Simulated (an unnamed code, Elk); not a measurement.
# Deep levels in RbAu

```
CELL_PARAMETERS angstrom
4.09800 0.00000 0.00000
0.00000 4.09800 0.00000
0.00000 0.00000 4.09800
ATOMIC_POSITIONS crystal
Rb 0.50000 0.50000 0.50000
Au 0.00000 0.00000 0.00000
```

Atom numbers follow the list: Rb1, Au2.

The cell is a measured one (Crystallography Open Database entry 1517938); the temperature and pressure of the measurement aren't taken into account, and nothing was relaxed.

All numbers below come from DFT, PBE, all-electron APW+lo, Dirac cores, scalar-relativistic bands (Elk 11.2.3 with local patches).

The runs use a Γ-centred 8×8×8 k mesh, Fermi–Dirac smearing of 0.0816 eV, R·Kmax = 8 on the mean sphere radius, lmax = 10, no spin polarisation; local orbitals for empty d or f shells were added to the species files; the unnamed code's LAPW agrees with Elk's plain run of this crystal within 0.15 eV in the gap (where the two part, Elk's levels and gaps are left out).

Levels are Kohn–Sham eigenvalues in eV below the valence-band top. Cores are solved by the Dirac equation on point nuclei, without Breit or QED terms; the bands are scalar-relativistic. These are initial-state values: measured binding energies are usually larger (except deep s levels of the heaviest atoms), while splittings and shifts carry over better.

Rb1 (sphere radius 2.60 bohr, 35.41 e inside): 1s 15023.2, 2s 2002.3, 2p1/2 1815.53, 2p3/2 1754.74, 3s 292.94, 3p1/2 226.05, 3p3/2 216.92, 3d3/2 99.92, 3d5/2 98.37
Au2 (sphere radius 2.80 bohr, 78.12 e inside): 1s 80654.2, 2s 14216.3, 2p1/2 13630.3, 2p3/2 11794.3, 3s 3352.4, 3p1/2 3089.4, 3p3/2 2684.2, 3d3/2 2248.6, 3d5/2 2161.5, 4s 724.68, 4p1/2 612.58, 4p3/2 515.40, 4d3/2 332.25, 4d5/2 314.16, 5s 104.07

(1) What are the spin–orbit splittings of the core shells of Rb1?

Results:

(1) 2p 60.8 eV, 3p 9.1 eV, 3d 1.5 eV.

Wall-clock with 2 atoms in the input: unnamed code, 13 s, on one thread of Arm Neoverse V2. Time covers all that its run computed. The hosts were shared, and the unnamed code was a development build.
